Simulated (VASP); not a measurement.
# AgI in VASP: one cell, several levels of theory

AgI (database structure) is computed at one geometry. Runs: PBE, r2SCAN.

Program: VASP 6.6.1. PAW datasets, plane waves. Spin-unpolarised throughout; all numbers are computed.

### 1 Starting point

The cell comes from an earlier relaxation with r2SCAN in another program.

Space group Fm-3m (No. 225), cubic; conventional cell a = 6.125 Å, 28.72 Å³ an atom. Around Ag lie 6 I at 3.06 Å; around I lie 6 Ag at 3.06 Å.

The structure in full:

```
CELL_PARAMETERS angstrom
0.00000 3.06256 3.06256
3.06256 0.00000 3.06256
3.06256 3.06256 0.00000
ATOMIC_POSITIONS crystal
Ag 0.00000 0.00000 0.00000
I 0.50000 0.50000 0.50000
```

### 2 PBE at this geometry

INCAR

```
ENCUT = 520.000000
SIGMA = 0.020000
EDIFF = 1.00e-07
GGA = PE
PREC = Accurate
IBRION = -1
ISIF = 2
ISMEAR = -1
NBANDS = 16
NELM = 120
NSW = 0
LASPH = .TRUE.
LCHARG = .FALSE.
LWAVE = .FALSE.
LREAL = .FALSE.
```

KPOINTS

```
KPOINTS created by Atomic Simulation Environment
0
Gamma
8 8 8
0 0 0
```

KPOINTS_OPT

```
special points
8
Reciprocal
0.0000000000 0.0000000000 0.0000000000 1
0.5000000000 0.0000000000 0.5000000000 1
0.6250000000 0.2500000000 0.6250000000 1
0.3750000000 0.3750000000 0.7500000000 1
0.5000000000 0.5000000000 0.5000000000 1
0.5000000000 0.2500000000 0.7500000000 1
0.0000000000 0.0000000000 0.5000000000 1
0.0000000000 0.5000000000 0.5000000000 1
```

POSCAR

```
Ag I
 1.0000000000000000
    -0.0000000000000000    3.0625565718549876    3.0625565718549876
     3.0625565718549876   -0.0000000000000000    3.0625565718549876
     3.0625565718549876    3.0625565718549876   -0.0000000000000000
 Ag  I
   1   1
Cartesian
 -0.0000000000000000  0.0000000000000000 -0.0000000000000000
  3.0625565718549876  3.0625565718549876  3.0625565718549876
```

Potentials: the recommended PBE PAW datasets, 18 valence electrons in the neutral cell.

Command:

```
$ mpirun -np 1 vasp_std
```

### 3 Single point with r2SCAN

INCAR

```
ENCUT = 520.000000
SIGMA = 0.010000
EDIFF = 1.00e-07
ALGO = Normal
METAGGA = R2SCAN
PREC = Accurate
IBRION = -1
ISIF = 2
ISMEAR = 0
NBANDS = 16
NELM = 120
NSW = 0
LASPH = .TRUE.
LCHARG = .TRUE.
LELF = .TRUE.
LWAVE = .FALSE.
LREAL = .FALSE.
```

KPOINTS is that of step 2.

KPOINTS_OPT is that of step 2.

POSCAR is that of step 2.

What does the calculation give? Wanted: for each run, gap; pressure.

As calculated:

| level | gap (eV) | pressure (GPa) |
| --- | --- | --- |
| PBE | 0.68 | 0.54 |
| r2SCAN | 1.15 | -0.06 |

**Reading.** The gap runs from 0.68 eV (PBE) to 1.15 eV (r2SCAN). Spin-orbit coupling is left out, though the cell holds I (Z = 53); in an element this heavy it can shift bands and gaps by tenths of an eV. At this one volume the pressure spans -0.1 GPa (r2SCAN) to 0.5 GPa (PBE): PBE wants the largest cell and r2SCAN the smallest.

Wall times with 2 atoms in the input: PBE single point, 22 s; r2SCAN single point, 69 s. They ran on one MPI rank of Intel Xeon Platinum 8488C. This isn't a like-for-like benchmark. The hosts were shared, so the times are rough.
